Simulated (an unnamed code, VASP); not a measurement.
# AlPt in VASP and in the unnamed code

The input run.py:

```python
from ase.calculators.vasp import Vasp
from ase.dft.bandgap import bandgap
from ase.io import read

atoms = read('AlPt.cif', primitive_cell=True, subtrans_included=False)
calc = Vasp(
    directory='calc',
    xc='lda',
    pp='LDA',
    setups='recommended',
    pp_version='54',
    prec='Accurate',
    encut=520,
    ediff=1e-06,
    ismear=0,
    sigma=0.05,
    lreal=False,
    lasph=True,
    nelm=80,
    algo='Fast',
    isif=2,
    lwave=False,
    lcharg=False,
    kpts=[9, 9, 9],
    gamma=True,
)
atoms.calc = calc

print('energy (eV):', atoms.get_potential_energy())
print('free energy (eV):', atoms.get_potential_energy(force_consistent=True))
print('forces (eV/A):')
print(atoms.get_forces())
print('stress (eV/A^3, Voigt):', atoms.get_stress())
print('Fermi level (eV):', calc.get_fermi_level())
gap, top, bottom = bandgap(calc)
print('band gap (eV):', gap, 'from (spin, k, band)', top, 'to', bottom)
```

File AlPt.cif:

```cif
data_AlPt
_cell_length_a 3.09154600
_cell_length_b 3.09154600
_cell_length_c 3.09154600
_cell_angle_alpha 90.00000000
_cell_angle_beta 90.00000000
_cell_angle_gamma 90.00000000
_space_group_name_H-M_alt 'Pm-3m'
_space_group_name_Hall '-P 4 2 3'
_space_group_IT_number 221
loop_
_space_group_symop_operation_xyz
'x,y,z'
'-x,-y,-z'
'-y,x,z'
'y,-x,-z'
'-x,-y,z'
'x,y,-z'
'y,-x,z'
'-y,x,-z'
'x,-y,-z'
'-x,y,z'
'-y,-x,-z'
'y,x,z'
'-x,y,-z'
'x,-y,z'
'y,x,-z'
'-y,-x,z'
'z,x,y'
'-z,-x,-y'
'z,-y,x'
'-z,y,-x'
'z,-x,-y'
'-z,x,y'
'z,y,-x'
'-z,-y,x'
'-z,x,-y'
'z,-x,y'
'-z,-y,-x'
'z,y,x'
'-z,-x,y'
'z,x,-y'
'-z,y,x'
'z,-y,-x'
'y,z,x'
'-y,-z,-x'
'x,z,-y'
'-x,-z,y'
'-y,z,-x'
'y,-z,x'
'-x,z,y'
'x,-z,-y'
'-y,-z,x'
'y,z,-x'
'-x,-z,-y'
'x,z,y'
'y,-z,-x'
'-y,z,x'
'x,-z,y'
'-x,z,-y'
loop_
_atom_site_label
_atom_site_type_symbol
_atom_site_symmetry_multiplicity
_atom_site_Wyckoff_symbol
_atom_site_fract_x
_atom_site_fract_y
_atom_site_fract_z
_atom_site_occupancy
Pt1 Pt 1 b 0.5000000000 0.5000000000 0.5000000000 1
Al1 Al 1 a 0.0000000000 0.0000000000 0.0000000000 1
```

Contents of input.yaml:

```yaml
crystal:
  lattice:
    - [3.091546, 0.0, 0.0]
    - [0.0, 3.091546, 0.0]
    - [0.0, 0.0, 3.091546]
  atoms:
    - { symbol: Pt, position: [0.5, 0.5, 0.5] }
    - { symbol: Al, position: [0.0, 0.0, 0.0] }
hamiltonian:
  xc: lda
  pseudopotentials: { kind: paw }
kpoints:
  mp_grid: { grid: [9, 9, 9] }
scf:
  occupations: { method: gaussian, width: 0.05 }
output:
  forces: true
  stress: true
  eigenvalues: true
  write_density: true
  write_potential: true
  elf: true
  volumetric_format: npy
```

Measurements of this composition are mostly on another form, of space group No. 198.

Alike in both runs: task single point; functional LDA; k mesh 9 × 9 × 9; occupations gaussian, width 0.05 eV; no spin polarisation.

|  | VASP | unnamed code |
| --- | --- | --- |
| version | VASP 6.6.1 | unnamed code |
| potentials or method | VASP PAW LDA potentials, release 54 (Pt, Al) | unnamed-code PAW |
| plane-wave cutoff (eV) | 520 | 420 |
| valence electrons in the cell | 13 | 21 |

|  | VASP | unnamed code | unnamed code less VASP |
| --- | --- | --- | --- |
| gap on the k mesh at the Fermi level (eV) | none | none | - |
| pressure (GPa) | -9.4 | -9.8 | -0.44 |

A gap of «none» marks a metal or a gap that the smearing closes. The two sets of potentials don't hold the same shells in valence.

Caveats: the PAW data sets come from PBE, with cores solved anew for the run's functional, which leaves a small shift of forces and pressure (unnamed code). Spin-orbit coupling is left out, which matters for the levels of Pt.

Cost of the runs:

|  | VASP | unnamed code |
| --- | --- | --- |
| wall time | not given | 0.54 s |
| run on | 1 core | 2 threads |
| processor | Intel Xeon 6975P-C (Granite Rapids) | Intel Xeon 6975P-C (Granite Rapids) |
| launch command | `python run.py` | `dft run input.yaml --threads 2 --pin off --max-ram 5632MiB --backend cpu --events-out ev --progress --plain --runs-dir out` |

Each run was timed once on a shared host, so it is rough. A run may also have computed things that aren't shown. The unnamed code was a development build.
